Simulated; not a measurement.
A 3-atom cell of Ca2Si (Fm-3m) from a materials database, relaxed with r2SCAN: space group Fm-3m (No. 225), cubic; conventional cell a = 7.159 Å, 30.58 Å³ an atom. Around Ca lie 4 Si at 3.10 Å; around Si lie 8 Ca at 3.10 Å. One-shot G0W0@r2SCAN in a PAW code on a 4×4×4 mesh (contour deformation, no spin-orbit coupling), from an r2SCAN gap of 0.779 eV over the mesh points (the G0W0 gap is indirect on the mesh); the number N of bands summed and the screening cutoff rise together. No spin polarisation and no zero-point or thermal motion.

```
  N  cutoff (eV)  1000/N  G0W0 gap (eV)
161           80   6.211          1.107
357          140   2.801          1.160
```

**Lay a straight line in 1000/N through these rows.** The slope is -0.0155 eV per unit of 1000/N and the intercept 1.204 eV.

**Predict the gap at N = 645 (210 eV).** 1.204 + (-0.0155) × 1.550 = 1.180 eV; the run gives 1.175 eV, -0.005 eV from the line.

**With that run's result added, what limit do the last two rows suggest?** Their slope is (1.175 − 1.160)/(1.550 − 2.801) = -0.0120, which meets 1/N = 0 at 1.19 eV, against 1.204 eV from the first line. The slope flattens, so the first line overshoots; the k mesh isn't extrapolated.

Timing: 3 timed runs behind this (inputs of 3 atoms) needed 20 s to 7.9 min of wall time each, on 2 threads of Arm Neoverse V2. Launch command: `dft run input.yaml --threads 2 --pin off --max-ram 3686MiB --backend cpu --events-out ev --progress --plain --runs-dir out`. The hosts were shared with other jobs. The program was a development build.
